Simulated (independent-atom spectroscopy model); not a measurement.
## Microprobe k-ratios of GdB₆

Material: GdB₆, density 5.305 g/cm³ (from a cell in the Crystallography Open Database). Simulated microprobe data: single-scattering Monte Carlo (8000 tracks, Dirac elastic cross sections, Joy-Luo stopping), k-ratios against notional pure-element standards, absorption on the way out, no fluorescence or Coster-Kronig feeding. H to Be give no line. Absorption of lines under 1 keV comes from tables that are poor there, so their k-ratios are uncertain by tens of per cent; lines near an edge of the matrix are ill-defined too.

Input settings:

```yaml
task: "epma"
elements: ["Gd", "B"]
counts: [1, 6]
density: 5.305   # g/cm^3
beam_energy: 15.0   # keV
take_off_angle: 40   # deg
```

Beam 15 keV at normal incidence, take-off angle 40°.

```
 line  mass share (%)  k-ratio  k / mass fraction  escaping fraction  mean depth (nm)
Gd Lα            70.8    0.605               0.85               0.97              250
 B Kα            29.2    0.190               0.65               0.14              360
```

Run: 0.70 s of CPU time on 1 thread of Intel(R) Xeon(R) Processor @ 2.60GHz (shared host), peak memory 0.87 GiB. The time includes the standards where they had not yet been cached.
